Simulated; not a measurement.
The system is HfB2.

```xyz
3
Lattice="3.1400 0.0000 0.0000 -1.5700 2.7193 0.0000 0.0000 0.0000 3.4800" Properties=species:S:1:pos:R:3 pbc="T T T"
Hf    0.0000    0.0000    0.0000
B     1.5700    0.9064    1.7400
B     0.0000    1.8129    1.7400
```

Base run:

| Item | Value |
| --- | --- |
| Program | unnamed code |
| Functional | LDA |
| Potentials or basis | all-electron LAPW, scalar-relativistic |
| Cutoff | 263 eV |
| Density cutoff | 1053 eV |
| Basis error allowed | 0.002 eV/atom |
| k mesh | 10 × 10 × 8 |
| Occupations | fermi-dirac, width 0.05 eV |
| Spin | no spin polarisation |

Its results: pressure -10.1 GPa.

Q: The run is repeated on the same cell with these changes: functional from LDA to r2SCAN. What comes out?

A: Pressure -0.6 GPa.

Not every run made on this cell is shown here.

Timing: of two timed runs behind this (inputs of 3 atoms), the shorter needed 10 s of wall time and the longer 12 s, on 2 threads of Arm Neoverse V1. The hosts were shared, and the program was a development build.
